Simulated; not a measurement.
SrC2: the effect of functional

SrC2:

```
Sr C
1.0
    -2.08422    2.08422    3.42752
     2.08422   -2.08422    3.42752
     2.08422    2.08422   -3.42752
Sr C
1 2
Cartesian
  0.0000 0.0000 0.0000
  0.0000 0.0000 4.0308
  0.0000 0.0000 2.8243
```

The cell isn't the ideal one: volume scaled by 1.04.

Alike in all runs:

```yaml
Program: an electronic-structure code
Task: single point
Potentials_or_basis: all-electron LAPW, scalar-relativistic
Basis_error_allowed: 0.002 eV/atom
k_mesh: 9 × 9 × 9
Occupations: fermi-dirac, width 0.05 eV
Spin: no spin polarisation
```

Task: One run gave: gap on the mesh 1.87 eV; pressure -0.7 GPa; largest force 4.45 eV/Å. Which functional did it use?
A. r2SCAN
B. PBEsol
C. LDA

Result: C.

```csv
functional,cutoff,gap on the mesh (eV),pressure (GPa),largest force (eV/Å)
LDA,673 eV (chosen from the basis error),1.87,-0.7,4.45
PBEsol,668 eV (chosen from the basis error),1.91,1.6,5.03
r2SCAN,667 eV (chosen from the basis error),2.36,2.4,4.38
```

Caveats: an odd mesh through Γ misses points on the zone boundary, where band edges often lie; forces of over 1 eV/Å show positions far from the minimum, so gaps and moduli don't describe the material at rest.

Wall time of the runs with 3 atoms in the input: PBEsol single point, 51 s; LDA single point, 52 s; r2SCAN single point, 55 s. They ran on 2 threads of Arm Neoverse V1. The times give a sense of scale, and aren't a controlled comparison. The hosts were shared, and the program was a development build.
